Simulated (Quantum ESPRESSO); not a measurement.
## CaNi2 under changes of volume

One of the cells (15.073 Å³/atom); the others are scaled copies at fixed shape and fractional positions:

```
Ni Ca
1.0
     0.00000    3.56266    3.56266
     3.56266    0.00000    3.56266
     3.56266    3.56266    0.00000
Ni Ca
4 2
Cartesian
  2.6720 2.6720 0.8907
  2.6720 0.8907 2.6720
  0.8907 2.6720 2.6720
  0.8907 0.8907 0.8907
  5.3440 5.3440 5.3440
  3.5627 3.5627 3.5627
```

The cell is a database's computed one.

* Program: Quantum ESPRESSO 7.5
* Functional: RGE2
* Potentials or basis: PseudoDojo 0.4.1 SR PBE standard
* Cutoff: 1333 eV
* Density cutoff: 5333 eV
* k mesh: 3 × 3 × 3
* Occupations: fermi-dirac, width 0.05 eV
* Spin: collinear spin, ferromagnetic start
* Starting moments: [1.0, 1.0, 1.0, 1.0, 0.0, 0.0] μB

| volume (Å³/atom) | energy over the lowest point (meV/atom) | pressure (GPa) |
| --- | --- | --- |
| 14.169 | 19.11 | 7.1 |
| 14.470 | 8.27 | 4.5 |
| 14.772 | 2.05 | 2.2 |
| 15.073 | 0.00 | 0.1 |
| 15.375 | 1.66 | -1.8 |
| 15.676 | 6.66 | -3.5 |
| 15.978 | ? | ? |

What does the run at 15.978 Å³/atom give?

Energy over the lowest point 14.64 meV/atom; pressure -5.0 GPa.

Worked out: A Birch-Murnaghan fit of order 3 (a polynomial in V^(-2/3)) to the other rows has its minimum at 15.08 Å³/atom with B0 = V·E''(V) = 98 GPa and B' = 4.5. It gives 14.66 meV/atom at 15.978 Å³/atom, against the run's 14.64, and -dE/dV = -5.0 GPa, against -5.0.

Energies are extrapolated to zero smearing.

Caveats: all runs use coarse meshes; the potentials were made for another functional, which shifts forces and pressure.

Timing: 7 timed runs behind this (RGE2 single point; inputs of 6 atoms) needed 2.4 to 2.9 min of wall time each (median 2.5 min), on one thread of Arm Neoverse V2. Launch command: `OMP_NUM_THREADS=1 pw.x -in pw.in > pw.out`. The hosts were shared, so the times are rough.
